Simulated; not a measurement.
# YbS: single point with PBE

YbS:

```
Yb S
1.0
     0.00000    2.83850    2.83850
     2.83850    0.00000    2.83850
     2.83850    2.83850    0.00000
Yb S
1 1
Direct
  0.50000 0.50000 0.50000
  0.00000 0.00000 0.00000
```

| Item | Value |
| --- | --- |
| Program | unnamed code |
| Task | single point |
| Functional | PBE |
| Potentials or basis | built-in PAW |
| Cutoff | 420 eV (not typed: the program's choice for these potentials) |
| k mesh | 8 × 8 × 8 |
| Occupations | gaussian, width 0.03 eV |
| Spin | collinear spin, ferromagnetic start |
| Starting moments | [1.0, 0.0] μB |

The pressure is -2.8 GPa and the band gap on the k mesh is none (metal or under the smearing width). The net moment is 0.00 μB per cell. The absolute moment is 0.00 μB per cell.

Levels at points of the mesh, in eV from the Fermi level:
Spin up:
```csv
k point,band 13,band 14,band 15,band 16,band 17,band 18
"(0.00, 0.00, 0.00)",0.07,0.07,0.07,1.07,1.72,1.72
"(0.00, 0.00, -0.50)",-0.21,-0.17,-0.16,2.98,4.30,4.86
"(0.00, -0.50, -0.50)",-0.21,-0.17,-0.05,-0.05,2.76,3.96
```
Spin down:
| k point | band 12 | band 13 | band 14 | band 15 | band 16 | band 17 | band 18 | band 19 |
| --- | --- | --- | --- | --- | --- | --- | --- | --- |
| (0.00, 0.00, 0.00) | -0.16 | 0.07 | 0.07 | 0.07 | 1.07 | 1.72 | 1.72 | 1.72 |
| (0.00, 0.00, -0.50) | -0.21 | -0.21 | -0.17 | -0.16 | 2.98 | 4.30 | 4.86 | 4.86 |
| (0.00, -0.50, -0.50) | -0.21 | -0.21 | -0.17 | -0.05 | -0.05 | 2.76 | 3.96 | 5.83 |

Wall time 3.4 s on 2 threads of Arm Neoverse V1 (shared host), peak memory 0.34 GiB.

Caveat: spin-orbit coupling is left out, which moves the levels of the heavy elements; without U or exact exchange the f levels are misplaced, which can close gaps and shift moments and volumes; the starting moments weren't kept. With open d or f shells a metallic result of PBE can be an artefact of self-interaction; +U or a hybrid may open a gap.
